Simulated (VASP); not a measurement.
The system is YbB6.

```xyz
7
Lattice="4.1444 0.0000 0.0000 0.0000 4.1444 0.0000 0.0000 0.0000 4.1444" Properties=species:S:1:pos:R:3 pbc="T T T"
Yb    0.0000    0.0000    0.0000
B     2.0722    2.0722    3.2865
B     2.0722    2.0722    0.8579
B     2.0722    3.2865    2.0722
B     3.2865    2.0722    2.0722
B     2.0722    0.8579    2.0722
B     0.8579    2.0722    2.0722
```

Base run:

```yaml
Program: VASP 6.6.1
Functional: RPBE
Potentials_or_basis: VASP PAW PBE potentials, release 64 (Yb, B)
Cutoff: 520 eV
k_mesh: 5 × 5 × 5
Occupations: fermi-dirac, width 0.05 eV
Spin: collinear spin, ferromagnetic start
Starting_moments: "[1.0, 0.0, 0.0, 0.0, 0.0, 0.0, 0.0] μB"
```

Its results: pressure 3.4 GPa; net moment 0.00 μB per cell; largest force 1.772 eV/Å.

The run is repeated on the same cell with these changes: functional from RPBE to PBE. What comes out?

Pressure -0.2 GPa; net moment -0.07 μB per cell; site moments Yb -0.07; B -0.00 μB; largest force 1.674 eV/Å.

PBE binds more tightly than RPBE, so the same cell stands under less pressure.

Caveats: the PAW data sets were made with another functional, which shifts forces and pressure a little (some runs); forces of over 1 eV/Å show positions far from the minimum, so gaps and moduli don't describe the material at rest (some runs).

Wall time of the runs with 7 atoms in the input: RPBE band structure, 5.9 min; PBE band structure, 6.3 min. They ran on one MPI rank of AMD EPYC 9R45 (Zen 5). Launch command: `mpirun -np 1 vasp_std > vasp.out`. Each time covers all that its run computed. The hosts were shared with other jobs, which can slow a run.
